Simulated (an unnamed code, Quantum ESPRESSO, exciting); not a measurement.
**LaS: 3 runs at one level of theory**

```
La S
1.0
     0.00000    2.92700    2.92700
     2.92700    0.00000    2.92700
     2.92700    2.92700    0.00000
La S
1 1
Direct
  0.00000 0.00000 0.00000
  0.50000 0.50000 0.50000
```

Alike in all runs: task equation of state; functional PBEsol; k mesh 8 × 8 × 8; occupations fermi-dirac, width 0.05 eV; no spin polarisation; no spin-orbit coupling.

| program and potentials | plane-wave cutoff (eV) | notes | equilibrium volume (Å³/atom) | bulk modulus (GPa) |
| --- | --- | --- | --- | --- |
| exciting, all-electron LAPW+lo, shipped species files, valence relativity iora* | - | - | 24.49 | 90.1 |
| Quantum ESPRESSO, GBRV 1.5 PBEsol | 612 | - | ? | ? |
| unnamed code, all-electron LAPW, scalar-relativistic | - | - | 24.48 | 89.4 |

Estimate from the other rows what the run with Quantum ESPRESSO, GBRV 1.5 PBEsol gave.

Equilibrium volume 24.48 Å³/atom; bulk modulus 89.9 GPa. The other rows, which needn't bracket it: equilibrium volume 24.48 to 24.49; bulk modulus 89.4 to 90.1.

Hardware: two of the runs behind this (inputs of 2 atoms), on 2 threads or MPI ranks of Arm Neoverse V2. The unnamed code was a development build. The version of Quantum ESPRESSO was 7.5.
